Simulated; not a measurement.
A run of the program is set up as follows.

Contents of input.yaml:

```yaml
crystal:
  lattice:
    - [1.61742925, -2.2736268592, 0.0]
    - [1.61742925, 2.2736268592, 0.0]
    - [0.0, 0.0, 4.5984946638]
  atoms:
    - { symbol: W, position: [0.5, 0.5, 0.5] }
    - { symbol: Nb, position: [0.0, 0.0, 0.0] }
hamiltonian:
  xc: pbesol
  pseudopotentials: { kind: paw_fr }
magnetization:
  noncollinear: true
  spin_orbit: true
kpoints:
  mp_grid: { grid: [10, 10, 6] }
  band_path:
    path:
      - [[0.0, 0.0, 0.0], [0.3765179691, 0.3765179691, 0.0], [0.0, 0.5, 0.0], [0.0, 0.5, 0.5], [0.3765179691, 0.3765179691, 0.5], [0.0, 0.0, 0.5], [0.0, 0.0, 0.0], [-0.5, 0.5, 0.0], [-0.3765179691, 0.6234820309, 0.0], [-0.3765179691, 0.6234820309, 0.5], [-0.5, 0.5, 0.5], [-0.5, 0.5, 0.0]]
      - [[0.0, 0.0, 0.5], [-0.5, 0.5, 0.5]]
    npoints: 14
scf:
  occupations: { method: fermi_dirac, width: 0.05 }
  n_extra_bands: 6
output:
  forces: true
  stress: true
  eigenvalues: true
  fatbands: false
```

Potentials or basis: built-in PAW.

Launch:

```bash
$ dft run input.yaml --threads 2 --pin off --max-ram 5632MiB --backend cpu --events-out ev --progress --plain --runs-dir out
```

Task: Predict the band gap on the k mesh.

Result: None (metal or under the smearing width).

Task: Predict the pressure.

Result: -6.6 GPa.

Levels at the corners of the path, in eV from the Fermi level:
| point | band 23 | band 24 | band 25 | band 26 | band 27 | band 28 | band 29 | band 30 |
| --- | --- | --- | --- | --- | --- | --- | --- | --- |
| Γ | -0.15 | -0.15 | -0.11 | -0.11 | 0.18 | 0.18 | 1.77 | 1.77 |
| X | -2.24 | -2.24 | 0.16 | 0.16 | 2.75 | 2.75 | 3.17 | 3.17 |
| S | -1.85 | -1.85 | -0.95 | -0.95 | -0.82 | -0.82 | 2.47 | 2.47 |
| R | -2.00 | -2.00 | 1.33 | 1.33 | 2.35 | 2.35 | 2.92 | 2.92 |
| A | -1.97 | -1.97 | -1.86 | -1.86 | -1.74 | -1.74 | 3.37 | 3.37 |
| Z | -0.93 | -0.93 | -0.88 | -0.88 | -0.43 | -0.43 | 2.15 | 2.15 |
| Γ | -0.15 | -0.15 | -0.11 | -0.11 | 0.18 | 0.18 | 1.77 | 1.77 |
| Y | -2.20 | -2.20 | 1.83 | 1.83 | 3.03 | 3.03 | 3.87 | 3.87 |
| X1 | -2.24 | -2.24 | 0.16 | 0.16 | 2.75 | 2.75 | 3.17 | 3.17 |
| A1 | -1.97 | -1.97 | -1.86 | -1.86 | -1.74 | -1.74 | 3.37 | 3.37 |
| T | -2.24 | -2.24 | 0.11 | 0.11 | 0.70 | 0.70 | 0.93 | 0.93 |
| Y | -2.20 | -2.20 | 1.83 | 1.83 | 3.03 | 3.03 | 3.87 | 3.87 |
| Z | -0.93 | -0.93 | -0.88 | -0.88 | -0.43 | -0.43 | 2.15 | 2.15 |
| T | -2.24 | -2.24 | 0.11 | 0.11 | 0.70 | 0.70 | 0.93 | 0.93 |

Caveat: the PAW data sets come from PBE, with cores solved anew for the run's functional, which leaves a small shift of forces and pressure.

Timing: the PBEsol band structure with spin-orbit coupling behind this (2 atoms in its input) took 15 s of wall time on 2 threads of Intel Xeon 6975P-C (Granite Rapids), with a peak memory of 0.61 GiB. The host was shared, so the time is rough. The program was a development build.
